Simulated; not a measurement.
# TiSe2: a line through a two-coordinate scan

One line of a two-coordinate grid on TiSe2 (P-3m1, No. 164; 3 atoms in the cell): lattice constant c is varied, at lattice constant a (and b) = 3.474 Å.

A COD entry behind a cell of this session may itself be a prediction, so a difference from it is no test against experiment.

Method: DFT LDA+D3(BJ), scalar-relativistic, plane waves, PAW.

16 further runs of the same task are left out: 16 set aside as unsound or not needed.

### Step 1. The system as given

It takes space group P-3m1 (No. 164, trigonal). Conventional cell: a = 3.373 Å, b = 3.373 Å, c = 5.601 Å, α = 90.00°, β = 90.00°, γ = 120.00°. Ti (site symmetry -3m) has 6 Se at 2.49 Å as nearest neighbours. Around Se (site symmetry 3m) lie 3 Ti at 2.49 Å.

Coordinates:

```cif
data_structure
_symmetry_space_group_name_H-M 'P-3m1'
_symmetry_Int_Tables_number 164
_cell_length_a 3.3733
_cell_length_b 3.3733
_cell_length_c 5.6009
_cell_angle_alpha 90.000
_cell_angle_beta 90.000
_cell_angle_gamma 120.000
_cell_volume 55.20
loop_
_atom_site_label
_atom_site_type_symbol
_atom_site_symmetry_multiplicity
_atom_site_Wyckoff_symbol
_atom_site_fract_x
_atom_site_fract_y
_atom_site_fract_z
_atom_site_occupancy
Ti1 Ti 1 a 0.00000 0.00000 0.00000 1
Se1 Se 2 d 0.33333 0.66667 0.27621 1
```

It is the result of an earlier relaxation at this level (volume 18.40 Å³/atom; gap on the mesh: none (metal)).

### Step 2. What is varied

The energy is mapped over the lattice constants a and c of the conventional cell.

The axes are (1) lattice constant a (and b): 7 values from 3.272 to 3.474 Å; (2) lattice constant c: 7 values from 4.39 to 6.81 Å.

Nothing else is relaxed (fractional coordinates fixed). Energies count from the relaxed crystal. Points are written as (first, second).

### Step 3. Point (3.474 Å, 4.39 Å)

input.yaml reads:

```yaml
crystal:
  lattice:
    - [3.4745, 0.0, 0.0]
    - [-1.73725, 3.0090052654, 0.0]
    - [0.0, 0.0, 4.3911]
  atoms:
    - { symbol: Ti, position: [0.0, 0.0, 0.0] }
    - { symbol: Se, position: [0.3333333333, 0.6666666667, 0.2762066462] }
    - { symbol: Se, position: [0.6666666667, 0.3333333333, 0.7237933538] }
basis:
  ecutwfc: 520.0
kpoints:
  mp_grid: { grid: [15, 15, 8] }
hamiltonian:
  xc: lda
  pseudopotentials: { kind: paw }
  dispersion: d3bj
scf:
  occupations: { method: gaussian, width: 0.15 }
output:
  forces: true
  stress: true
  eigenvalues: true
```

Command:

```console
$ dft run input.yaml --threads 2 --pin off --max-ram 4096MiB --backend cpu --events-out ev --progress --plain --runs-dir out
```

Standard output (excerpt; [...] marks lines left out):

```text
Warning: the engine holds no damping parameters fitted to this dispersion correction and functional, so the run takes those fitted to pbe (hamiltonian.dispersion, under Limitations)
Warning: RAYON_NUM_THREADS=2 ignored (pool sized by the plan → 2); use --threads N
[...]
Pseudopotentials: kind: paw
Pseudopotential: Ti, paw, valence charge 12, recommended cutoff 420 eV (normal), Ti.paw
Pseudopotential: Se, paw, valence charge 16, recommended cutoff 420 eV (normal), Se.paw
Functional definition: SPW92
[...]
Crystal: 3 atoms, lattice volume = 45.908 Å³
Basis set: ecut = 520 eV, 1253 PW (Γ)
Bands: 27, of which v1, the nominal top of the filled ones, is band 22 counted from 1 (21 counted from 0)
Symmetry: 12 space group operations
Space group: P-3m1 (ITA 164), of the structure as read, at distance tolerance 3.6e-5 Å
k-points: 192 of 1800
[...]
SCF iter   1: F=—  HF=-13219.933764 eV  |F-HF|=—  |Δ(HF+E_count)|=         —  Δρ=1.50e-2  dr2=1.47e-1  ethr=1.77e-3  ⟨swp⟩=4.7  Hψ=18828  notcnv=0
[...]
SCF iter   7: F=-13219.910705 eV  HF=-13219.910705 eV  |F-HF|=1.10e-8  |Δ(HF+E_count)|=   1.81e-7  Δρ=6.98e-6  dr2=2.69e-8  ethr=2.27e-10  ⟨swp⟩=3.2  Hψ=19977  notcnv=0
[...]
SCF converged after 7 iterations
Free energy (F): -13219.910705 eV
[...]
E sigma→0 (E₀):  -13219.901128 eV
Entropy (-TS):   -0.019154 eV (-6.385 meV/atom)
Fermi energy:    15.878215 eV
[...]
--- Forces (eV/Å), atoms counted from 1 ---
  atom   1  Ti    -0.00000000     0.00000000     0.00000000
  atom   2  Se    -0.00000000     0.00000000     1.64686944
  atom   3  Se    -0.00000000    -0.00000000    -1.64686944
[...]
--- Stress (GPa, compression-positive) ---
       25.693975      -0.000000       0.000000
       -0.000000      25.693975      -0.000000
        0.000000      -0.000000      58.175188
  P = ⅓ Tr σ = 36.5210 GPa (365.210 kbar)
--- Band table (eV; the first three rows and the last of 192) ---
[...]
```

Run time: 14 s. Hardware: 2 threads of Arm Neoverse N1, shared host; peak memory 0.51 GiB.

On the map this point reads 619 meV/atom.

### Step 4. Grid point (3.474 Å, 5.20 Å)

input.yaml: that of step 3 with these lines changed.

```diff
@@ -4,3 +4,3 @@
     - [-1.73725, 3.0090052654, 0.0]
-    - [0.0, 0.0, 4.3911]
+    - [0.0, 0.0, 5.1977]
   atoms:
```

Command:

```console
$ dft run input.yaml --threads 2 --pin off --max-ram 4096MiB --backend cpu --events-out ev --progress --plain --runs-dir out
```

Standard output (excerpt; [...] marks lines left out):

```text
[...]
SCF converged after 7 iterations
Free energy (F): -13221.628492 eV
[...]
E sigma→0 (E₀):  -13221.623065 eV
Entropy (-TS):   -0.010855 eV (-3.618 meV/atom)
Fermi energy:    12.416193 eV
[...]
--- Forces (eV/Å), atoms counted from 1 ---
  atom   1  Ti    -0.00000000    -0.00000000     0.00000000
  atom   2  Se     0.00000000     0.00000000     0.43581489
  atom   3  Se     0.00000000    -0.00000000    -0.43581489
[...]
--- Stress (GPa, compression-positive) ---
       -0.533336       0.000000      -0.000000
        0.000000      -0.533336      -0.000000
        0.000000      -0.000000      10.663707
  P = ⅓ Tr σ = 3.1990 GPa (31.990 kbar)
--- Band table (eV; the first three rows and the last of 192) ---
  k-point 0: bands = ["-44.3747", "-35.3477", "-35.3477", "-35.3425", "-35.3424", "-35.3424", "-35.3421", "-35.3279", "-35.3279", "-35.3268", "-35.3268", "-20.9653", "-20.9404", "-20.9404", "-2.7064", "-0.0182", "5.9914", "9.4476", "9.4476", "12.7771", "12.7771", "12.8649", "12.8649", [...]
[...]
```

It took 15 s on 2 threads of Arm Neoverse N1, shared host; peak memory 0.55 GiB.

Energy on the map's scale: 46 meV/atom.

### Step 5. Grid point (3.474 Å, 5.60 Å)

input.yaml: that of step 4 with these lines changed.

```diff
@@ -4,3 +4,3 @@
     - [-1.73725, 3.0090052654, 0.0]
-    - [0.0, 0.0, 5.1977]
+    - [0.0, 0.0, 5.6009382516]
   atoms:
```

Command:

```console
$ dft run input.yaml --threads 2 --pin off --max-ram 4096MiB --backend cpu --events-out ev --progress --plain --runs-dir out
```

Standard output (excerpt; [...] marks lines left out):

```text
[...]
SCF converged after 7 iterations
Free energy (F): -13221.700216 eV
[...]
E sigma→0 (E₀):  -13221.694339 eV
Entropy (-TS):   -0.011755 eV (-3.918 meV/atom)
Fermi energy:    11.028051 eV
[...]
--- Forces (eV/Å), atoms counted from 1 ---
  atom   1  Ti    -0.00000000     0.00000000     0.00000000
  atom   2  Se     0.00000000     0.00000000    -0.44271900
  atom   3  Se     0.00000000    -0.00000000     0.44271900
[...]
--- Stress (GPa, compression-positive) ---
       -6.148750       0.000000      -0.000000
       -0.000000      -6.148750      -0.000000
       -0.000000      -0.000000      -4.267363
  P = ⅓ Tr σ = -5.5216 GPa (-55.216 kbar)
--- Band table (eV; the first three rows and the last of 192) ---
  k-point 0: bands = ["-45.7919", "-36.5501", "-36.5501", "-36.5473", "-36.5473", "-36.5439", "-36.5436", "-36.5399", "-36.5399", "-36.5393", "-36.5393", "-22.3475", "-22.3262", "-22.3262", "-3.4792", "-1.4731", "5.0813", "8.7336", "8.7336", "11.5532", "11.5532", "11.6184", "11.6903", [...]
[...]
```

Run time: 18 s. Hardware: 2 threads of Arm Neoverse N1, shared host; peak memory 0.57 GiB.

On the map this point reads 23 meV/atom.

### Step 6. Point (3.474 Å, 6.00 Å)

input.yaml: that of step 5 with these lines changed.

```diff
@@ -4,3 +4,3 @@
     - [-1.73725, 3.0090052654, 0.0]
-    - [0.0, 0.0, 5.6009382516]
+    - [0.0, 0.0, 6.0042]
   atoms:
```

Command:

```console
$ dft run input.yaml --threads 2 --pin off --max-ram 4096MiB --backend cpu --events-out ev --progress --plain --runs-dir out
```

Standard output (excerpt; [...] marks lines left out):

```text
Warning: the engine holds no damping parameters fitted to this dispersion correction and functional, so the run takes those fitted to pbe (hamiltonian.dispersion, under Limitations)
Warning: RAYON_NUM_THREADS=2 ignored (pool sized by the plan → 2); use --threads N
[...]
[... 4 set-up lines as earlier in the session ...]
[...]
Crystal: 3 atoms, lattice volume = 62.773 Å³
Basis set: ecut = 520 eV, 1691 PW (Γ)
Bands: 27, of which v1, the nominal top of the filled ones, is band 22 counted from 1 (21 counted from 0)
[... 1 set-up line as earlier in the session ...]
Space group: P-3m1 (ITA 164), of the structure as read, at distance tolerance 4.0e-5 Å
k-points: 192 of 1800
[...]
SCF iter   1: F=—  HF=-13221.443454 eV  |F-HF|=—  |Δ(HF+E_count)|=         —  Δρ=5.25e-3  dr2=1.06e-2  ethr=1.77e-3  ⟨swp⟩=5.1  Hψ=18417  notcnv=0
[...]
SCF iter   7: F=-13221.442234 eV  HF=-13221.442234 eV  |F-HF|=2.29e-9  |Δ(HF+E_count)|=   5.74e-9  Δρ=1.57e-6  dr2=2.06e-9  ethr=2.27e-10  ⟨swp⟩=4.5  Hψ=15585  notcnv=0
[...]
SCF converged after 7 iterations
Free energy (F): -13221.442234 eV
[...]
E sigma→0 (E₀):  -13221.436018 eV
Entropy (-TS):   -0.012433 eV (-4.144 meV/atom)
Fermi energy:    9.883038 eV
[...]
--- Forces (eV/Å), atoms counted from 1 ---
  atom   1  Ti    -0.00000000     0.00000000     0.00000000
  atom   2  Se    -0.00000000     0.00000000    -1.30452404
  atom   3  Se     0.00000000    -0.00000000     1.30452404
[...]
--- Stress (GPa, compression-positive) ---
       -9.485524      -0.000000      -0.000000
       -0.000000      -9.485524       0.000000
       -0.000000       0.000000     -14.776459
  P = ⅓ Tr σ = -11.2492 GPa (-112.492 kbar)
--- Band table (eV; the first three rows and the last of 192) ---
  k-point 0: bands = ["-47.0025", "-37.6016", "-37.6016", "-37.6008", "-37.6008", "-37.5953", "-37.5953", "-37.5950", "-37.5950", "-37.5926", "-37.5921", "-23.5238", "-23.5163", "-23.5163", "-4.1709", "-2.6769", "4.3104", "8.1262", "8.1262", "10.1843", "10.2623", "10.5059", "10.5059", [...]
[...]
```

It took 18 s on 2 threads of Arm Neoverse N1, shared host; peak memory 0.59 GiB.

That is 109 meV/atom from the zero.

### Step 7. Point (3.474 Å, 6.41 Å)

input.yaml: that of step 6 with these lines changed.

```diff
@@ -4,3 +4,3 @@
     - [-1.73725, 3.0090052654, 0.0]
-    - [0.0, 0.0, 6.0042]
+    - [0.0, 0.0, 6.4075]
   atoms:
```

Command:

```console
$ dft run input.yaml --threads 2 --pin off --max-ram 4096MiB --backend cpu --events-out ev --progress --plain --runs-dir out
```

Standard output (excerpt; [...] marks lines left out):

```text
[...]
SCF converged after 6 iterations
Free energy (F): -13220.950123 eV
[...]
E sigma→0 (E₀):  -13220.942367 eV
Entropy (-TS):   -0.015513 eV (-5.171 meV/atom)
Fermi energy:    8.935307 eV
[...]
--- Forces (eV/Å), atoms counted from 1 ---
  atom   1  Ti     0.00000000    -0.00000000     0.00000000
  atom   2  Se    -0.00000000     0.00000000    -2.06365087
  atom   3  Se     0.00000000    -0.00000000     2.06365087
[...]
--- Stress (GPa, compression-positive) ---
      -11.352516      -0.000000      -0.000000
       -0.000000     -11.352516       0.000000
       -0.000000       0.000000     -22.225855
  P = ⅓ Tr σ = -14.9770 GPa (-149.770 kbar)
--- Band table (eV; the first three rows and the last of 192) ---
  k-point 0: bands = ["-48.0384", "-38.5354", "-38.5354", "-38.5353", "-38.5353", "-38.5270", "-38.5270", "-38.5266", "-38.5266", "-38.5223", "-38.5220", "-24.5395", "-24.5395", "-24.5309", "-4.7968", "-3.6870", "3.6396", "7.6020", "7.6020", "8.6866", "9.1016", "9.6014", "9.6014", [...]
[...]
```

It took 18 s on 2 threads of Arm Neoverse N1, shared host; peak memory 0.6 GiB.

On the map this point reads 273 meV/atom.

### Step 8. Point (3.474 Å, 6.81 Å)

input.yaml: that of step 7 with these lines changed.

```diff
@@ -4,3 +4,3 @@
     - [-1.73725, 3.0090052654, 0.0]
-    - [0.0, 0.0, 6.4075]
+    - [0.0, 0.0, 6.8107]
   atoms:
```

Command:

```console
$ dft run input.yaml --threads 2 --pin off --max-ram 4096MiB --backend cpu --events-out ev --progress --plain --runs-dir out
```

Standard output (excerpt; [...] marks lines left out):

```text
Warning: the engine holds no damping parameters fitted to this dispersion correction and functional, so the run takes those fitted to pbe (hamiltonian.dispersion, under Limitations)
Warning: RAYON_NUM_THREADS=2 ignored (pool sized by the plan → 2); use --threads N
[...]
[... 4 set-up lines as earlier in the session ...]
[...]
Crystal: 3 atoms, lattice volume = 71.204 Å³
Basis set: ecut = 520 eV, 1933 PW (Γ)
Bands: 27, of which v1, the nominal top of the filled ones, is band 22 counted from 1 (21 counted from 0)
[... 1 set-up line as earlier in the session ...]
Space group: P-3m1 (ITA 164), of the structure as read, at distance tolerance 4.1e-5 Å
k-points: 192 of 1800
[...]
SCF iter   1: F=—  HF=-13220.294322 eV  |F-HF|=—  |Δ(HF+E_count)|=         —  Δρ=5.63e-3  dr2=4.34e-2  ethr=1.77e-3  ⟨swp⟩=5.1  Hψ=18211  notcnv=0
[...]
SCF iter   6: F=-13220.290576 eV  HF=-13220.290576 eV  |F-HF|=1.74e-8  |Δ(HF+E_count)|=   4.57e-7  Δρ=7.71e-6  dr2=5.08e-8  ethr=2.27e-10  ⟨swp⟩=3.6  Hψ=21134  notcnv=0
[...]
SCF converged after 6 iterations
Free energy (F): -13220.290576 eV
[...]
E sigma→0 (E₀):  -13220.280962 eV
Entropy (-TS):   -0.019228 eV (-6.409 meV/atom)
Fermi energy:    8.125655 eV
[...]
--- Forces (eV/Å), atoms counted from 1 ---
  atom   1  Ti    -0.00000000     0.00000000     0.00000000
  atom   2  Se     0.00000000     0.00000000    -2.66008176
  atom   3  Se    -0.00000000     0.00000000     2.66008176
[...]
--- Stress (GPa, compression-positive) ---
      -12.233012      -0.000000      -0.000000
       -0.000000     -12.233012       0.000000
       -0.000000       0.000000     -27.560602
  P = ⅓ Tr σ = -17.3422 GPa (-173.422 kbar)
--- Band table (eV; the first three rows and the last of 192) ---
  k-point 0: bands = ["-48.9236", "-39.3713", "-39.3713", "-39.3713", "-39.3713", "-39.3633", "-39.3633", "-39.3630", "-39.3630", "-39.3593", "-39.3590", "-25.4185", "-25.4185", "-25.3932", "-5.3696", "-4.5478", "3.0427", "7.1409", "7.1409", "7.3764", "8.0968", "8.8163", "8.8163", [...]
[...]
```

Wall time 19 s (2 threads of Arm Neoverse N1, shared host); peak memory 0.62 GiB.

On the map this point reads 492 meV/atom.

### Step 9. Changing settings: chi_scale 0.3, ecutwfc left out

input.yaml: that of step 8 with these lines changed.

```diff
@@ -9,4 +9,2 @@
     - { symbol: Se, position: [0.6666666667, 0.3333333333, 0.7237933538] }
-basis:
-  ecutwfc: 520.0
 kpoints:
@@ -19,5 +17,6 @@
   occupations: { method: gaussian, width: 0.15 }
+  initial_density: { chi_scale: 0.3 }
 output:
   forces: true
+  eigenvalues: true
   stress: true
-  eigenvalues: true
```

Command:

```console
$ dft run input.yaml --threads 2 --pin off --max-ram 4096MiB --backend cpu --events-out ev --progress --plain --runs-dir out
```

Standard output (excerpt; [...] marks lines left out):

```text
Warning: the engine holds no damping parameters fitted to this dispersion correction and functional, so the run takes those fitted to pbe (hamiltonian.dispersion, under Limitations)
Warning: RAYON_NUM_THREADS=2 ignored (pool sized by the plan → 2); use --threads N
[...]
[... 4 set-up lines as earlier in the session ...]
[...]
Crystal: 3 atoms, lattice volume = 71.204 Å³
Basis set: ecut = 420 eV, 1373 PW (Γ)
Bands: 27, of which v1, the nominal top of the filled ones, is band 22 counted from 1 (21 counted from 0)
[... 2 set-up lines as earlier in the session ...]
k-points: 192 of 1800
[...]
SCF iter   1: F=—  HF=-13299.735585 eV  |F-HF|=—  |Δ(HF+E_count)|=         —  Δρ=6.42e-1  dr2=6.79e2  ethr=3.10e-3  ⟨swp⟩=6.0  Hψ=24528  notcnv=0
[...]
SCF iter  14: F=-13220.288343 eV  HF=-13220.288343 eV  |F-HF|=5.06e-8  |Δ(HF+E_count)|=   1.15e-7  Δρ=7.15e-6  dr2=5.41e-8  ethr=2.27e-10  ⟨swp⟩=4.8  Hψ=26470  notcnv=0
[...]
SCF converged after 14 iterations
Free energy (F): -13220.288343 eV
[...]
E sigma→0 (E₀):  -13220.278729 eV
Entropy (-TS):   -0.019228 eV (-6.409 meV/atom)
Fermi energy:    8.125845 eV
[...]
--- Forces (eV/Å), atoms counted from 1 ---
  atom   1  Ti    -0.00000000     0.00000000     0.00000000
  atom   2  Se    -0.00000000     0.00000000    -2.65977356
  atom   3  Se     0.00000000    -0.00000000     2.65977356
[...]
--- Stress (GPa, compression-positive) ---
      -12.231626       0.000000      -0.000000
        0.000000     -12.231626       0.000000
        0.000000       0.000000     -27.557568
  P = ⅓ Tr σ = -17.3403 GPa (-173.403 kbar)
--- Band table (eV; the first three rows and the last of 192) ---
  k-point 0: bands = ["-48.9235", "-39.3659", "-39.3659", "-39.3659", "-39.3659", "-39.3579", "-39.3579", "-39.3577", "-39.3577", "-39.3539", "-39.3537", "-25.4183", "-25.4183", "-25.3930", "-5.3696", "-4.5478", "3.0429", "7.1411", "7.1411", "7.3766", "8.0970", "8.8166", "8.8166", [...]
[...]
```

Run time: 33 s. Hardware: 2 threads of Arm Neoverse N1, shared host; peak memory 0.52 GiB.

| run | ending | energy change | pressure (GPa) | gap (eV) | force (eV/Å) | cycles | time |
| --- | --- | --- | --- | --- | --- | --- | --- |
| step 8 | converged | 0 | -17.3 | 0.00 | 2.66 | 6 | 19 s |
| variant | converged | +0.7 meV/atom | -17.3 | 0.00 | 2.66 | 14 | 33 s |

Changing the start and cutoff moves the energy by +0.7 meV/atom. Cost: 14 SCF cycles against 6, 33 s against 19 s.

### Step 10. Results

| lattice constant c (Å) | step | energy (meV/atom) | slope (meV/atom per Å) | pressure (GPa) | largest force on an atom (eV/Å) |
| --- | --- | --- | --- | --- | --- |
| 4.39 | 3 | 619 | −1265 | 36.5 | 1.65 |
| 4.79 | – | 228 | −691 | 16.5 | 1.20 |
| 5.20 | 4 | 46 | −232 | 3.2 | 0.44 |
| 5.60 | 5 | 23 | 93 | −5.5 | 0.44 |
| 6.00 | 6 | 109 | 321 | −11.2 | 1.30 |
| 6.41 | 7 | 273 | 483 | −15.0 | 2.06 |
| 6.81 | 8 | 492 | 599 | −17.3 | 2.66 |

Energies count from the relaxed crystal. Rows without a step come from runs not printed here or follow by symmetry. Slopes come from the forces (and the stress, where the cell changes), not from differences of energies.

| run | outcome |
| --- | --- |
| step 9, run with chi_scale 0.3, ecutwfc left out (against step 8) | +0.7 meV/atom |

The lowest point of the line is at 5.60 Å, 23 meV/atom from the zero. Energies and slopes round the minimum, fitted together, put the minimum at 5.470 Å, with a curvature of about 750 meV/atom per Å². The highest point computed, at 4.39 Å, lies 597 meV/atom above the lowest. This is one cut through a surface in two coordinates; the map's lowest point lies off it. With the other coordinates free, the energies away from the reference would be the same or lower.
